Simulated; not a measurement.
The system is ZrSnTe.

```
Te Sn Zr
1.0
     4.09708    0.00000    0.00000
     0.00000    4.09708    0.00000
     0.00000    0.00000    8.78584
Te Sn Zr
2 2 2
Direct
  0.00000 0.50000 0.38059
  0.50000 0.00000 0.61941
  0.50000 0.50000 0.00000
  0.00000 0.00000 0.00000
  0.00000 0.50000 0.73643
  0.50000 0.00000 0.26357
```

The cell comes from a database or a generator and needn't be the stable form of this composition.

Base run:

```yaml
Program: an electronic-structure code
Functional: RPBE
Potentials_or_basis: built-in PAW
Cutoff: "420 eV (not typed: the program's choice for these potentials)"
k_mesh: 5 × 5 × 3
Occupations: fermi-dirac, width 0.05 eV
Spin: no spin polarisation
```

Its results: band gap on the k mesh none (metal or under the smearing width); pressure 2.4 GPa; largest force 0.116 eV/Å.

Problem. The run is repeated on the same cell with these changes: functional from RPBE to BLYP. What comes out?

Solution. Band gap on the k mesh none (metal or under the smearing width); pressure 5.7 GPa; largest force 0.118 eV/Å.

Caveats: spin-orbit coupling is left out, which moves the levels of the heavy elements; the PAW data sets come from PBE, with cores solved anew for the run's functional, which leaves a small shift of forces and pressure.

Wall-clock times with 6 atoms in the input: RPBE band structure, 17 s; BLYP band structure, 17 s. They ran on 2 threads of Arm Neoverse V1. Launch command: `dft run input.yaml --threads 2 --pin off --max-ram 5632MiB --backend cpu --events-out ev --progress --plain --runs-dir out`. This isn't a like-for-like benchmark. The hosts were shared, and the program was a development build.
